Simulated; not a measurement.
MnPt3 (Pm-3m); collinear moments without spin–orbit coupling.

```xyz
4
Lattice="3.9000 0.0000 0.0000 0.0000 3.9000 0.0000 0.0000 0.0000 3.9000" Properties=species:S:1:pos:R:3 pbc="T T T"
Mn    0.0000    0.0000    0.0000
Pt    0.0000    1.9500    1.9500
Pt    1.9500    0.0000    1.9500
Pt    1.9500    1.9500    0.0000
```

The geometry is a structure as deposited in COD, held fixed and not relaxed.

Functional, mesh and filling: PBE, 7×7×7 k mesh, Fermi–Dirac smearing of 0.05 eV. PAW means the program on its default frozen-core files. Site moments are integrated in spheres about the atoms. Start moments (μB): Mn1 4.

Iteration by iteration:

| iteration | Harris–Foulkes energy less the last (meV) | density residual (eV) | M (μB) | ∫|m| (μB) |
| --- | --- | --- | --- | --- |
| 1 | -14439.698 | 1.9e+02 | 1.4549 | 1.4784 |
| 2 | -4953.071 | 4.1e+01 | 2.9126 | 3.0302 |
| 3 | -533.691 | 2.1e+00 | 4.0561 | 4.1828 |
| 4 | -190.195 | 1.5e+00 | 4.1395 | 4.2913 |
| 5 | 23.105 | 6.9e-02 | 4.1319 | 4.3080 |
| 6 | -19.851 | 3.5e-01 | 4.0634 | 4.2578 |
| 7 | 11.433 | 1.9e-02 | 4.1659 | 4.3657 |
| 8 | 8.094 | 2.0e-03 | 4.1691 | 4.3767 |
| 9 | 5.186 | 9.5e-04 | 4.1748 | 4.3885 |
| 10 | -0.005 | 8.5e-04 | 4.2140 | 4.4534 |
| 11 | 0.012 | 1.4e-04 | 4.2213 | 4.4637 |
| 12 | -0.006 | 9.1e-05 | 4.2273 | 4.4698 |
| 13 | -0.004 | 4.5e-05 | 4.2286 | 4.4713 |
| 14 | 0.000 | 4.3e-06 | 4.2290 | 4.4720 |
| 15 | 0.000 | 2.4e-08 | 4.2291 | 4.4722 |

Site moments (μB): Mn1 3.76, Pt2 0.16, Pt3 0.16, Pt4 0.16. Cell moment 4.23 μB.

The runs typed with the search for lower states off end where their start leads. None of this fixes the real material's magnetic order: only patterns that fit the cell were computed, without spin fluctuations and on one mesh and smearing, with a functional that can overstate moments.

Time and hardware: the run behind this (4 atoms in its input) needed 4.8 s (wall time) on 2 threads of Arm Neoverse V1, with a peak memory of 0.37 GiB. Command: `dft run input.yaml --threads 2 --pin off --max-ram 6144MiB --backend cpu --events-out ev --progress --plain --runs-dir out`. The host was shared, so the time is rough. The program was a development build.
